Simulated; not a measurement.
Working through a charge-density difference against the sublattices of CaGaSi, space group P-6m2

With the program through its Python package.

At the Python prompt:
```pycon
>>> import dft
>>> import numpy as np
>>> vectors0 = np.array([
...     [4.10791825, 0.0, 0.0],
...     [-2.05395912, 3.55756156, 0.0],
...     [0.0, 0.0, 4.40848383],
... ])
>>> sites = [
...     ("Ca", [2 / 3, 1 / 3, 0.0]),
...     ("Ga", [0.0, 0.0, 0.5]),
...     ("Si", [1 / 3, 2 / 3, 0.5]),
... ]
>>> def make_crystal(cell):
...     crystal = dft.Crystal(lattice=dft.Lattice.of(cell))
...     for symbol, position in sites:
...         crystal = crystal.atom(symbol, position)
...     return crystal
...
>>> # same cell, cutoff and mesh for the crystal and its parts
>>> def solve(crystal):
...     return (
...         crystal.calculation()
...         .functional("PBEsol", dispersion="D3(BJ)")
...         .occupations("cold", width=50 * dft.meV)
...         .basis(460, grid_basis="typed")
...         .kpoints(8, 8, 7)
...         .density()
...         .run(threads=1)
...     )
...
>>> whole = solve(make_crystal(vectors0))
>>> difference = whole.density().channels[0].density_e_per_ang3.copy()
>>> binding = whole.report["free_energy_ev"]
>>> for element in ["Ca", "Ga", "Si"]:
...     part = dft.Crystal(lattice=dft.Lattice.of(vectors0))
...     for symbol, position in sites:
...         if symbol == element:
...             part = part.atom(symbol, position)
...     alone = solve(part)
...     difference -= alone.density().channels[0].density_e_per_ang3
...     binding -= alone.report["free_energy_ev"]
...     print(f"{element} sublattice: {alone.report['n_electrons']:g} electrons, {alone.report['n_iterations']} iterations")
...
Ca sublattice: 10 electrons, 6 iterations
Ga sublattice: 13 electrons, 7 iterations
Si sublattice: 4 electrons, 6 iterations
>>> voxel = abs(np.linalg.det(vectors0)) / difference.size
>>> print(f"energy of the crystal less its unpolarised sublattices: {binding / len(sites):.4f} eV/atom")
energy of the crystal less its unpolarised sublattices: -2.6412 eV/atom
>>> print(f"net charge of the difference {difference.sum() * voxel:.5f} e, charge rearranged {0.5 * np.abs(difference).sum() * voxel:.3f} e")
net charge of the difference 0.00000 e, charge rearranged 0.558 e
>>> print(f"extremes {difference.min():.4f} and {difference.max():.4f} e/A^3")
extremes -0.1103 and 0.2430 e/A^3
>>> for (symbol, position) in sites:
...     index = tuple(int(round(p * n)) % n for p, n in zip(position, difference.shape))
...     print(f"  change of the pseudo-density at the grid point nearest {symbol}: {difference[index]:+.4f} e/A^3")
...
  change of the pseudo-density at the grid point nearest Ca: -0.0308 e/A^3
  change of the pseudo-density at the grid point nearest Ga: +0.2430 e/A^3
  change of the pseudo-density at the grid point nearest Si: -0.0203 e/A^3
```

What to keep in mind:
- Dispersion corrections can be off by several per cent in the lattices of metals, and by several GPa in the pressure at a fixed cell.
- For a metal this k-point mesh is coarse: on a finer one energies can move by several to tens of meV an atom and pressures by half a GPa or more, differences at one mesh by less.
- Densities and potentials on the grid are those of the valence electrons, and inside the cores they hang on the potentials used.
- This cell is a computed structure, which may not be the phase found in nature.
- Charge moved counts every rearrangement, bonding and polarisation too, and is no transfer between atoms; the bare sublattices are artificial references. Values near the nuclei depend on the potentials.
- It ran for 6.1 s on 1 thread of Intel(R) Xeon(R) 6975P-C (Granite Rapids), with other jobs on the host, peak memory 0.45 GiB.
